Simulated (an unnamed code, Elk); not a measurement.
YbN: levels along high-symmetry lines

```yaml
crystal:
  lattice:
    - [0.00000, 2.46373, 2.46373]
    - [2.46373, 0.00000, 2.46373]
    - [2.46373, 2.46373, 0.00000]
  atoms:
    - { symbol: Yb, position: [0.00000, 0.00000, 0.00000] }
    - { symbol: N, position: [0.50000, 0.50000, 0.50000] }
```

Atoms are numbered in the order listed.

The cell is the one relaxed in the Materials Project (mp-1066), not relaxed further here; entries there can be hypothetical.

Semilocal functionals without a Hubbard term describe localised f shells poorly; where the shell is localised, the real material differs.

Runs of this kind can end on a higher state of the open shell or of the magnetic order, so this needn't be the ground state of the method.

Spin–orbit coupling is left out, though it moves levels of the heavy atoms by tenths of an eV or more.

The calculation used DFT, PBE, all-electron APW+lo, Dirac cores, scalar-relativistic bands in Elk 11.2.3 with local patches.

Numerical set-up: a Γ-centred 10×10×10 k mesh, Fermi–Dirac smearing of 0.0816 eV, R·Kmax = 8 on the mean sphere radius, lmax = 10, spin-polarised from start moments N2 up, ending with a cell moment of 0.35 μB; the unnamed code's LAPW agrees with Elk's plain run of this crystal in finding no gap and within 0.2 μB a magnetic atom in the moment (where the two part, Elk's levels and gaps are left out).

Points in fractions of the reciprocal vectors of this cell: Γ (0, 0, 0), X (0.5, 0, 0.5), U (0.625, 0.25, 0.625), K (0.375, 0.375, 0.75), L (0.5, 0.5, 0.5), W (0.5, 0.25, 0.75). The path joins them by straight lines in the order Γ–X–U–K–Γ–L–W–X; legs that retrace an earlier one aren't tabulated. Energies are in eV from the Fermi level.

Task: Is there a gap?

Result: none: bands cross the Fermi level, a metal.

Task: List the levels between -5 and 5 eV at the symmetry points.

Result: 
Γ spin-up: -1.36 (×3), -0.68, -0.55 (×3), 0.78 (×3), 3.39, 4.21 (×3)
Γ spin-down: -1.18 (×3), -0.48, -0.34 (×3), 0.93 (×3), 3.43, 4.23 (×3)
X spin-up: -1.73, -1.32 (×2), -0.69, -0.65, -0.64 (×2), -0.53, 0.28 (×2), 1.11
X spin-down: -1.67, -1.18 (×2), -0.45, -0.43, -0.41 (×2), -0.32, 0.44 (×2), 1.13
U spin-up: -2.31, -1.72, -1.52, -0.69, -0.66, -0.65, -0.64, -0.56, -0.53, -0.25, 3.33
U spin-down: -2.25, -1.66, -1.42, -0.45, -0.43, -0.40 (×2), -0.37, -0.32, -0.06, 3.36
K spin-up: -2.31, -1.72, -1.52, -0.69, -0.66, -0.65, -0.65, -0.56, -0.53, -0.25, 3.33
K spin-down: -2.25, -1.66, -1.42, -0.45, -0.43, -0.40, -0.40, -0.37, -0.32, -0.06, 3.36
L spin-up: -4.14, -1.93 (×2), -0.71, -0.69 (×2), -0.63 (×2), -0.55, -0.54
L spin-down: -4.10, -1.87 (×2), -0.47 (×2), -0.47, -0.38 (×2), -0.33, -0.33
W spin-up: -2.26, -1.65 (×2), -0.67 (×2), -0.64, -0.61 (×2), -0.53, -0.40, 4.89 (×2)
W spin-down: -2.19, -1.58 (×2), -0.43 (×2), -0.40 (×2), -0.37, -0.32, -0.21, 4.93 (×2)

Wall times with 2 atoms in the input: unnamed code, 2.6 min on one thread (processor not recorded). The times give a sense of scale. Some hosts were shared with other jobs. The unnamed code was a development build.
